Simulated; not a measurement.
## HgPt under compression and expansion

```yaml
crystal:
  lattice:
    - [2.97100, 0.00000, 0.00000]
    - [0.00000, 2.97100, 0.00000]
    - [0.00000, 0.00000, 3.82500]
  atoms:
    - { symbol: Hg, position: [0.00000, 0.00000, 0.00000] }
    - { symbol: Pt, position: [0.50000, 0.50000, 0.50000] }
```

The conventional cell has a = 2.971 Å, b = 2.971 Å, c = 3.825 Å, α = 90.00°, β = 90.00°, γ = 90.00°. Hg (atom 1) is surrounded by 8 Pt at 2.84 Å and 4 Hg at 2.97 Å. Pt (atom 2) is surrounded by 8 Hg at 2.84 Å and 4 Pt at 2.97 Å.

The geometry is COD entry 1523215, unchecked; take it as a test cell.

No spin–orbit coupling, which matters for the heavy atoms here.

Levels of theory: DFT, PBE, all-electron LAPW, scalar-relativistic; DFT, PBE, PAW with the program's default frozen-core files, scalar-relativistic.

For LAPW: a Γ-centred 12×12×10 k mesh, Fermi–Dirac smearing of 0.03 eV, basis error target 0.5 meV/atom, no spin polarisation. PAW takes a cutoff of 420 eV at this cell. The runs share mesh, smearing and spin set-up. Plane-wave (PAW) pressures include the program's estimate of the Pulay term.

The cell above is scaled evenly, with fractional coordinates and shape held.

```json
{"V/V(cell)": "0.9500", "V (Å³/atom)": "16.037", "P, LAPW (GPa)": "24.27", "P, PAW (GPa)": "24.32", "free energy over the lowest listed, PAW (meV/atom)": "131.7"}
{"V/V(cell)": "0.9750", "V (Å³/atom)": "16.459", "P, LAPW (GPa)": "17.61", "P, PAW (GPa)": "17.65", "free energy over the lowest listed, PAW (meV/atom)": "76.7"}
{"V/V(cell)": "1.0000", "V (Å³/atom)": "16.881", "P, LAPW (GPa)": "11.91", "P, PAW (GPa)": "11.95", "free energy over the lowest listed, PAW (meV/atom)": "37.9"}
{"V/V(cell)": "1.0250", "V (Å³/atom)": "17.303", "P, LAPW (GPa)": "7.03", "P, PAW (GPa)": "7.07", "free energy over the lowest listed, PAW (meV/atom)": "13.0"}
{"V/V(cell)": "1.0500", "V (Å³/atom)": "17.725", "P, LAPW (GPa)": "2.88", "P, PAW (GPa)": "2.91", "free energy over the lowest listed, PAW (meV/atom)": "0.0"}
```

Run times: 10 timed runs behind this (inputs of 2 atoms) took 8.9 s to 2 min of wall time each (median 58 s), on one thread (processor not recorded). Launch command: `dft run input.yaml --threads 1 --pin off --max-ram 2048MiB --backend cpu --events-out ev --progress --plain --runs-dir out`. The program was a development build.
